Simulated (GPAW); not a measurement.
**NdN in GPAW: convergence with k mesh**

Crystal: NdN.

```
CELL_PARAMETERS angstrom
0.00000 2.56600 2.56600
2.56600 0.00000 2.56600
2.56600 2.56600 0.00000
ATOMIC_POSITIONS crystal
Nd 0.50000 0.50000 0.50000
N 0.00000 0.00000 0.00000
```

```yaml
Program: GPAW 26.7.0
Task: convergence study
Functional: r2SCAN
Potentials_or_basis: GPAW PAW data sets (gpaw-data 1.2.1)
Cutoff: 800 eV
Basis: pw
k_mesh: 2 × 2 × 2
Occupations: fermi-dirac, width 0.05 eV
Spin: collinear spin, ferromagnetic start
Starting_moments: "[3.0, 0.0] μB"
```

These are the settings of the first run; the series varies k mesh, with any setting tied to it.

Hardware: 1 thread of Arm Neoverse V1 (shared host).

Question: The values tried are 2 × 2 × 2, 3 × 3 × 3, 4 × 4 × 4, 5 × 5 × 5, 6 × 6 × 6, 7 × 7 × 7, 8 × 8 × 8, 10 × 10 × 10, loosest first. From which on does the pressure stay within 0.1 GPa of the tightest run that finished?

Answer: From 6 × 6 × 6 on.

```tsv
k mesh	energy less the tightest run, at zero smearing (meV/atom)	pressure (GPa)	largest site moment (μB)	SCF cycles	CPU time (s)	peak memory (GiB)
2 × 2 × 2	15.15	-11.48	2.96	21	49	0.95
3 × 3 × 3	22.45	-5.23	2.98	15	43	0.95
4 × 4 × 4	-0.24	-5.83	2.97	18	83	0.96
5 × 5 × 5	1.28	-5.94	2.96	15	82	0.96
6 × 6 × 6	0.18	-5.77	2.97	15	120	0.97
7 × 7 × 7	-0.07	-5.83	2.97	16	160	0.98
8 × 8 × 8	0.17	-5.82	2.97	15	210	0.99
10 × 10 × 10	0.00	-5.83	2.97	16	360	1
```

Against the tightest run, the energy stays within 1 meV/atom from 6 × 6 × 6 on; the largest site moment stays within 0.02 μB from 2 × 2 × 2 on. Meshes of other sizes hit other points, so gaps and Fermi surfaces needn't settle smoothly. The tightest run that finished is the yardstick and may itself not be fully converged.

Caveat, for the tightest run too: one-centre terms of the f shell are cut off; the magnetic or orbital state may not be the lowest; the PAW data sets were made with another functional, which shifts forces and pressure a little; spin-orbit coupling is left out, which moves the levels of the heavy elements; without U or exact exchange the f levels are misplaced, which can close gaps and shift moments and volumes. The state reached can hang on the start; a lower one may exist.
